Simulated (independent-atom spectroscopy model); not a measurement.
## La₃Al: calculated X-ray and electron spectroscopy data

Density 5.93 g/cm³ (from a DFT-relaxed cell); formula mass 444 g/mol; mass fractions La 93.9 %, Al 6.1 %.

**X-ray optical constants.** With n = 1 − δ + iβ, δ and β are computed by summing Henke factors over the formula unit; they are rough near edges. The attenuation length counts photoabsorption alone, and no critical angle is given where β exceeds 0.3 δ.

| hν (eV) | δ | β | attenuation length (μm) | critical angle (°) |
| --- | --- | --- | --- | --- |
| 70.5 | 2.766e-02 | 5.953e-03 | 0.235 | 13.5 |
| 91.84 | 2.003e-03 | 8.439e-03 | 0.127 | – |
| 307 | 4.635e-03 | 1.578e-03 | 0.204 | – |
| 392.4 | 2.939e-03 | 1.082e-03 | 0.232 | – |
| 1253.6 | 4.433e-04 | 2.877e-04 | 0.274 | – |
| 1500 | 3.553e-04 | 1.776e-04 | 0.370 | – |
| 2293.2 | 1.756e-04 | 4.723e-05 | 0.911 | 1.07 |
| 4510.8 | 4.469e-05 | 4.517e-06 | 4.84 | 0.542 |
| 12398.4 | 6.667e-06 | 5.187e-07 | 15.3 | 0.209 |
| 15700 | 4.146e-06 | 2.148e-07 | 29.3 | 0.165 |

The total electron density is 1.48 per Å³.

**Photon attenuation.** Mixture-rule values, computed from tabulated elemental coefficients (Elam et al. 2002): photoabsorption, coherent and incoherent scattering.

```csv
hν (keV),μ/ρ (cm²/g),half-value layer (mm),photo (%),coherent (%),incoherent (%)
1.63,3921,0.000298,99.8,0.2,0.0
4.9,267.2,0.00437,98.1,1.9,0.0
10,186.4,0.00627,98.5,1.5,0.0
20,29.50,0.0396,95.2,4.5,0.3
30,9.954,0.117,91.3,7.7,1.0
50,13.62,0.0858,96.6,2.6,0.8
80.2,3.909,0.299,93.0,4.2,2.8
122.1,1.304,0.896,85.8,6.0,8.2
200,0.4056,2.88,68.3,8.0,23.8
300,0.1905,6.14,47.1,7.9,45.0
```

**X-ray fluorescence.** Calculated with the Sherman equation for a thick sample under monochromatic light: primary fluorescence only, ideal detector. Only a fixed set of main lines is modelled (Kα, Kβ; from Sc Lℓ, Lη, Lα, Lβ1-4,6,15, Lγ1-3; from Gd Mα and Mβ, which are rough), and Siegbahn partners within 80 eV are merged at their weighted mean. Lines under 1 keV or 0.3 % are left out.

Conditions: 17.479 keV photons, incidence 45°, take-off 45° from the surface.

```
energy (keV)  assignment  relative intensity  depth (μm)
       4.121       La Lℓ                 3.0         2.6
       4.529       La Lη                 1.5         3.2
       4.649    La Lα1,2               100.0         3.4
       5.042      La Lβ1                70.0         4.1
       5.062      La Lβ4                15.5         4.1
       5.143      La Lβ3                24.6         4.3
       5.212      La Lβ6                 1.1         4.4
       5.384   La Lβ2,15                22.5         4.7
       5.792      La Lγ1                 6.5         2.3
       6.069    La Lγ2,3                 4.2         1.9
```

The depth is the 1/e sampling depth of each line in this geometry.

**Photoelectron survey.** Simulated without chemical shifts from Dirac-Slater cross sections, dipole angular factors and TPP-2M paths; analyser transmission is flat. The TPP-2M gap parameter is set to 0, which shortens the paths if the solid is an insulator. Listed are full shells bound by more than 14 eV, with kinetic energy above 150 eV and area above 1 % of the strongest (a doublet is listed only if both partners pass the cuts on binding and kinetic energy, and then whole if its stronger partner passes 1 %); Auger lines and the 2s levels of N, O and F are left out, and shallow levels are bands in real solids.

Conditions: photon energy 1486.7 eV, 45° between source and analyser.

| binding energy (eV) | assignment | relative intensity |
| --- | --- | --- |
| 16.8 | La 5p3/2 | 2.8 |
| 19.3 | La 5p1/2 | 1.4 |
| 34.3 | La 5s | 1.4 |
| 72.6 | Al 2p | 1.2 |
| 102.5 | La 4d5/2 | 23.7 |
| 105.3 | La 4d3/2 | 16.4 |
| 117.8 | Al 2s | 1.4 |
| 196.0 | La 4p3/2 | 16.0 |
| 205.8 | La 4p1/2 | 7.7 |
| 274.7 | La 4s | 6.0 |
| 836.0 | La 3d5/2 | 100.0 |
| 853.0 | La 3d3/2 | 68.2 |
| 1128.0 | La 3p3/2 | 28.9 |
| 1209.0 | La 3p1/2 | 11.3 |
